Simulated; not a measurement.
## CsAu (Pm-3m) under several functionals

Plane-wave DFT with scalar-relativistic PAW potentials. The same structure was relaxed (cell and atoms, symmetry kept) in separate runs at each level. No spin polarisation.

| level | cutoff (eV) | k mesh | V (Å³/atom) | a (Å) | gap (eV) | B0 (GPa) |
| --- | --- | --- | --- | --- | --- | --- |
| LDA | 420 | 6×6×6 | 33.127 | 4.046 | 0.68 | – |
| PBEsol | 420 | 6×6×6 | 36.104 | 4.164 | 0.79 | – |
| r2SCAN | 500 | 6×6×6 | 39.061 | 4.275 | 1.32 | 14 |
| PBE | 420 | 6×6×6 | 41.809 | 4.373 | 1.08 | 10 |

Task: Where does PBE+D3(BJ) (420 eV, k mesh 6×6×6) fall?

Result: V (Å³/atom) 38.131, a (Å) 4.241, gap (eV) 0.95. Its volume is between those of PBEsol and r2SCAN. The usual order of volumes, LDA < PBEsol < PBE, holds here (33.127, 36.104, 41.809 Å³/atom). As a rule LDA overbinds; PBEsol, built on the gradient expansion of slowly varying densities, lies between LDA and PBE; PBE's stronger gradient term for exchange weakens bonds. Adding D3 to PBE changes the volume by -8.8 %; the term is attractive, so it pulls cells in. In ionic crystals its C6 for cations, set by coordination number and not by charge, is often too large, so it can pull in too far. r2SCAN lies 6.6 % under PBE in volume. B0 goes from 14.0 to 10.2 GPa as the volume grows by 7.0 %; on one curve with B' = 4.9 the volume alone, B ∝ V^(−B'), would give 10.0 GPa, and the rest of the difference is the functional's own stiffness. Each gap belongs to its own cell, so it mixes the functional's effect with that of the volume; gaps are the least found on the k mesh or on a band path.

Spin-orbit coupling is left out, which matters for the bands of heavy elements.

Timing: 16 of the runs behind this (inputs of 2 atoms) needed 3.3 to 40 s of wall time each (median 7.2 s), on 1 to 4 threads of Arm Neoverse V1 or Intel Xeon at 2.5 GHz (Skylake/Cascade Lake). Of these: PBEsol cell relaxation, 3.3 s on 4 threads; PBE cell relaxation, 8.9 s on one thread; PBE+D3(BJ) cell relaxation, 23 s on one thread; r2SCAN cell relaxation, 40 s on one thread. This isn't a like-for-like benchmark. The hosts were shared, so the times are rough. The program was a development build.
